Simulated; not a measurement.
# HfO2 (Fm-3m): notebook, part 2 of 2

The steps go on from the part before.

### 11 Band structure, r2SCAN

File input.yaml:

```yaml
crystal:
  lattice:
    - [0.0, 2.5575, 2.5575]
    - [2.5575, 0.0, 2.5575]
    - [2.5575, 2.5575, 0.0]
  atoms:
    - { symbol: Hf, position: [0.0, 0.0, 0.0] }
    - { symbol: O, position: [0.75, 0.75, 0.75] }
    - { symbol: O, position: [0.25, 0.25, 0.25] }
hamiltonian:
  xc: r2scan
  pseudopotentials: { kind: paw }
kpoints:
  mp_grid: { grid: [9, 9, 9] }
  band_path:
    path:
      - [[0.0, 0.0, 0.0], [0.5, 0.0, 0.5], [0.5, 0.25, 0.75], [0.375, 0.375, 0.75], [0.0, 0.0, 0.0], [0.5, 0.5, 0.5], [0.625, 0.25, 0.625], [0.5, 0.25, 0.75], [0.5, 0.5, 0.5], [0.375, 0.375, 0.75]]
      - [[0.625, 0.25, 0.625], [0.5, 0.0, 0.5]]
    npoints: 14
scf:
  occupations: { method: fermi_dirac, width: 0.05 }
  n_extra_bands: 7
output:
  forces: true
  stress: true
  eigenvalues: true
  fatbands: false
```

Potentials or basis: built-in PAW.

Command:

```sh
$ dft run input.yaml --threads 2 --pin off --max-ram 5632MiB --backend cpu --events-out ev --progress --plain --runs-dir out
```

The program printed:

```text
Warning: RAYON_NUM_THREADS=2 ignored (pool sized by the plan → 2); use --threads N
scf.n_extra_bands = 7 over 19 filled bands (N_el = 38.0): the run solves 26 bands
Engine: dft, x86_64-unknown-linux-gnu
Pseudopotentials: kind: paw
Pseudopotential: Hf, paw, valence charge 26, recommended cutoff 500 eV (meta_gga), Hf.paw
Pseudopotential: O, paw, valence charge 6, recommended cutoff 500 eV (meta_gga), O.paw
Functional definition: r2SCAN
  parameter k0 = 0.174
  parameter k1 = 0.065
  parameter a1 = 4.9479
  exchange = r2scan_x(k0 = k0, k1 = k1, a1 = a1)
  correlation = r2scan_c
Crystal: 3 atoms, lattice volume = 33.456 Å³
Basis set: ecut = 500 eV, 869 PW (Γ), exchange–correlation on 108×108×108 points (64 copies of the dense FFT grid, shifted against one another)
Bands: 26, of which v1, the nominal top of the filled ones, is band 19 counted from 1 (18 counted from 0)
Symmetry: 48 space group operations
Space group: Fm-3m (ITA 225), of the structure as read, at distance tolerance 3.2e-5 Å
k-points: 35 of 729
Non-local potential: Hf, projectors of the file, l = 0: 3, l = 1: 2, l = 2: 2, l = 3: 3
Non-local potential: O, projectors of the file, l = 0: 2, l = 1: 2, l = 2: 1
PAW form: soft (Blöchl's): semilocal exchange-correlation on the pseudo side does not see the compensation charge
PAW frozen core: Hf, regenerated for the run's functional (the file was generated under x = pbe(κ = 0.804, μ = 0.2195149727645171), c = pbe(β = 0.06672455060314922))
[... 24 lines left out ...]
--- Per-component energies (eV) ---
  E_band       = 3.192403
  E_kinetic    = 771.752138
  E_local      = -5813.699724  (includes V_loc(G=0)·N_el)
  E_nonlocal   = -1153.060589
  E_hartree    = 2661.242442
  E_xc         = -430.250839
  E_vxc        = -504.177032  (∫ρ·V_xc dr)
  E_paw        = -7270.296855  (= ΣΔE_a)
  E_vpaw       = 1352.342684  (= ΣTr[D̂ρ^β])
  E_aug_tail   = 0.002061  (compensation charges beyond the density's cutoff)
  E_vtau       = 27.547923  (kinetic-family band-sum trace: ∫τ·v_τ [+ j·A + Jᵃ·Aᵃ] dr)
  E_ewald      = -5642.107159
  E_core_change = 0.257640  (= ΣΔE_core)
  E_smearing   = -0.000000  (= −TS)
  E_closure    = -0.000000  (closes the sum)
  Σ components = -16876.160884   (vs F -16876.160884, Δ=0.00e0)
--- Forces (eV/Å), atoms counted from 1 ---
  atom   1  Hf    -0.00000000     0.00000000     0.00000000
  atom   2  O     -0.00000000     0.00000000    -0.00000000
  atom   3  O     -0.00000000     0.00000000     0.00000000
  max |Σ_I F_I| component: 1.73e-18 eV/Å
--- Stress (GPa, compression-positive) ---
       -8.425629       0.000000       0.000000
        0.000000      -8.425629       0.000000
        0.000000      -0.000000      -8.425629
  P = ⅓ Tr σ = -8.4256 GPa (-84.256 kbar)
--- Band table (eV; the first three rows and the last of 35) ---
  k-point 0: bands = ["-47.6184", "-15.4466", "-15.4466", "-15.4466", "-4.4430", "-1.7294", "3.9996", "3.9996", "3.9996", "4.0625", "4.0625", "4.0625", "4.2358", "9.8484", "9.8484", "9.8484", "14.5315", "14.5315", "14.5315", "19.4991", "19.4991", "21.3679", "25.8528", "25.8528", "25.8528", "29.8619"]
  k-point 1: bands = ["-47.6170", "-15.4968", "-15.4519", "-15.4519", "-4.2884", "-1.8366", "4.0020", "4.0020", "4.0028", "4.0584", "4.0584", "4.0626", "4.2039", "9.9689", "9.9689", "10.1767", "14.1670", "14.3158", "14.3158", "19.7109", "19.7109", "21.8601", "25.2952", "25.6423", "25.6423", "29.4489"]
  k-point 2: bands = ["-47.6132", "-15.6201", "-15.4653", "-15.4653", "-3.9010", "-2.0800", "4.0074", "4.0074", "4.0124", "4.0494", "4.0494", "4.0629", "4.1401", "10.2805", "10.2805", "10.9809", "13.3847", "13.8675", "13.8675", "20.0848", "20.0848", "22.5455", "24.6836", "25.2236", "25.2236", "28.5988"]
  k-point 34: bands = ["-47.6020", "-15.7499", "-15.6870", "-15.5524", "-2.6438", "-2.6376", "4.0193", "4.0236", "4.0280", "4.0330", "4.0372", "4.0489", "4.0555", "9.8713", "10.2869", "12.3052", "12.7296", "13.8233", "14.8056", "20.2568", "20.7046", "22.5471", "22.7274", "23.8181", "28.0198", "29.8390"]
```

bands.tsv:

```text
# k_distance	band_0	band_1	band_2	band_3	band_4	band_5	band_6	band_7	band_8	band_9	band_10	band_11	band_12	band_13	band_14	band_15	band_16	band_17	band_18	band_19	band_20	band_21	band_22	band_23	band_24	band_25
[... 160 lines left out ...]
7.854219	-64.883920	-33.160084	-32.840291	-32.839519	-20.075604	-19.754605	-13.263845	-13.261970	-13.261905	-13.244994	-13.243353	-13.243257	-13.207129	-8.514390	-5.636418	-5.631826	-3.675809	-3.670759	-2.121307	2.096748	3.746915	4.829185	6.334620	6.342261	11.600485	12.145783
7.885241	-64.883920	-33.160570	-32.839638	-32.839638	-20.076140	-19.754129	-13.263842	-13.261977	-13.261977	-13.244987	-13.243292	-13.243292	-13.207055	-8.517971	-5.632423	-5.632423	-3.671937	-3.671937	-2.120081	2.092028	3.747409	4.828268	6.340843	6.340843	11.589065	12.154883
```

Wall time 3.7 s (2 threads of AMD EPYC 7R43 (Zen 3), shared host); peak memory 0.47 GiB.

What came out:

```
Free energy             : -16876.1609 eV
Pressure                : -8.4 GPa
Band gap on the k mesh  : 4.32 eV, indirect (least direct gap 4.43 eV)
Band gap along the path : 4.21 eV, direct
```

Levels at the corners of the path, in eV from the valence-band top:
| point | band 16 | band 17 | band 18 | band 19 | band 20 | band 21 | band 22 | band 23 |
| --- | --- | --- | --- | --- | --- | --- | --- | --- |
| Γ | -5.31 | -0.63 | -0.63 | -0.63 | 4.34 | 4.34 | 6.21 | 10.69 |
| X | -3.51 | -1.55 | -1.55 | 0.00 | 4.21 | 5.87 | 6.95 | 8.46 |
| W | -2.59 | -2.59 | -1.41 | -0.21 | 5.17 | 5.54 | 7.39 | 7.39 |
| K | -3.37 | -2.24 | -1.36 | -0.34 | 4.70 | 5.79 | 7.24 | 7.84 |
| Γ | -5.31 | -0.63 | -0.63 | -0.63 | 4.34 | 4.34 | 6.21 | 10.69 |
| L | -3.07 | -2.73 | -1.86 | -1.86 | 5.00 | 5.00 | 7.27 | 9.46 |
| U | -3.37 | -2.24 | -1.36 | -0.34 | 4.70 | 5.79 | 7.24 | 7.84 |
| W | -2.59 | -2.59 | -1.41 | -0.21 | 5.17 | 5.54 | 7.39 | 7.39 |
| L | -3.07 | -2.73 | -1.86 | -1.86 | 5.00 | 5.00 | 7.27 | 9.46 |
| K | -3.37 | -2.24 | -1.36 | -0.34 | 4.70 | 5.79 | 7.24 | 7.84 |
| U | -3.37 | -2.24 | -1.36 | -0.34 | 4.70 | 5.79 | 7.24 | 7.84 |
| X | -3.51 | -1.55 | -1.55 | 0.00 | 4.21 | 5.87 | 6.95 | 8.46 |

Caveat: the k mesh misses the band edges, so the gap on the mesh is wider than the one along the path; spin-orbit coupling is left out, which moves the levels of the heavy elements; the PAW data sets come from PBE, with cores solved anew for the run's functional, which leaves a small shift of forces and pressure.

### 12 Summary

| task | level | cutoff (eV) | points for each segment of the path | gap on the mesh (eV) | pressure (GPa) |
| --- | --- | --- | --- | --- | --- |
| band structure | LDA | 420 | 14 | 3.61 | -16.5 |
| equation of state | LDA | 420 | - | - | - |
| band structure | r2SCAN | 500 | 14 | 4.32 | -8.4 |

Alike in all rows: potentials or basis built-in PAW; no spin polarisation; cell as given; k mesh 9 × 9 × 9; smearing fermi-dirac 0.05 eV.

Caveats: the k mesh misses the band edges, so the gap on the mesh is wider than the one along the path (some runs); spin-orbit coupling is left out, which moves the levels of the heavy elements (some runs); the PAW data sets come from PBE, with cores solved anew for the run's functional, which leaves a small shift of forces and pressure (some runs); the minimum lies near or beyond the end of the volumes run (some runs).

Total energies depend on the potentials used, so only differences within one code and one set of settings carry meaning.
